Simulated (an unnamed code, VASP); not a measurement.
TlCl in VASP and in the unnamed code

File POSCAR:

```
TlCl
1.0
    0.0000000000      3.2195507644      3.2195507644
    3.2195507644      0.0000000000      3.2195507644
    3.2195507644      3.2195507644      0.0000000000
Tl Cl
1 1
Direct
    0.0000000000      0.0000000000      0.0000000000
    0.5000000000      0.5000000000      0.5000000000
```

INCAR.step1

```
SYSTEM = TlCl
ALGO = Normal ; EDIFF = 1E-4
ENCUT = 520 ; GGA = PE
ISMEAR = 0 ; LASPH = .True.
LCHARG = .False. ; LREAL = .False.
LWAVE = .True. ; NBANDS = 17
NELM = 80 ; PREC = Accurate
SIGMA = 0.05
```

The input INCAR.step2:

```
SYSTEM = TlCl
ALGO = Normal ; EDIFF = 1E-6
ENCUT = 520 ; ISIF = 2
ISMEAR = 0 ; ISTART = 1
LASPH = .True. ; LCHARG = .False.
LMIXTAU = .True. ; LREAL = .False.
LWAVE = .False. ; METAGGA = R2SCAN
NBANDS = 17 ; NELM = 80
PREC = Accurate ; SIGMA = 0.05
```

The input KPOINTS:

```
k-points
0
Gamma
  6 6 6
  0 0 0
```

Input for the unnamed code:

```yaml
crystal:
  lattice:
    - [0.0, 3.2195507644, 3.2195507644]
    - [3.2195507644, 0.0, 3.2195507644]
    - [3.2195507644, 3.2195507644, 0.0]
  atoms:
    - { symbol: Tl, position: [0.0, 0.0, 0.0] }
    - { symbol: Cl, position: [0.5, 0.5, 0.5] }
basis:
  ecutwfc: 500
kpoints:
  mp_grid: { grid: [6, 6, 6] }
hamiltonian:
  xc: r2scan
scf:
  occupations: { method: gaussian, width: 0.05 }
output:
  forces: true
  stress: true
  eigenvalues: true
```

The cell comes from a database or a generator and needn't be the stable form of this composition.

Alike in both runs: task single point; functional r2SCAN; k mesh 6 × 6 × 6; occupations gaussian, width 0.05 eV; no spin polarisation.

|  | VASP | unnamed code |
| --- | --- | --- |
| version | VASP 6.6.1 | unnamed code |
| potentials or method | VASP PAW PBE potentials, release 64 (Tl_d, Cl) | scalar-relativistic, plane waves, PAW |
| plane-wave cutoff (eV) | 520 | 500 |
| valence electrons in the cell | 20 | 20 |

The unnamed code gave:

| Property | Result |
| --- | --- |
| gap on the k mesh at the Fermi level (eV) | 2.72 |
| least direct gap on the mesh (eV) | 2.72 |
| pressure (GPa) | 0.0 |

Q: Which values does VASP return?

A: gap on the k mesh at the Fermi level (eV): 2.73; least direct gap on the mesh (eV): 2.73; pressure (GPa): -0.1.

Caveats: the PAW data sets were made with another functional, which shifts forces and pressure a little (VASP); spin-orbit coupling is left out, which as a rule narrows the gap of such compounds by several tenths of an eV. r2SCAN opens gaps a little over a GGA but as a rule still falls short of measured ones. A k mesh can miss the band edges.

Cost of the runs:

|  | VASP | unnamed code |
| --- | --- | --- |
| wall time | not given | 3.9 s |
| run on | 1 core | 1 thread |
| processor | Intel Xeon 6975P-C (Granite Rapids) | Arm Neoverse V1 |
| launch command | `mpirun -np 1 vasp_std > vasp.out` | `dft run input.yaml --threads 1 --pin off --max-ram 2048MiB --backend cpu --events-out ev --progress --plain --runs-dir out` |

Each time is that of a single run on a shared host, so it is rough. A time includes anything else that the run computed. The unnamed code was a development build. These times show the scale of the cost.
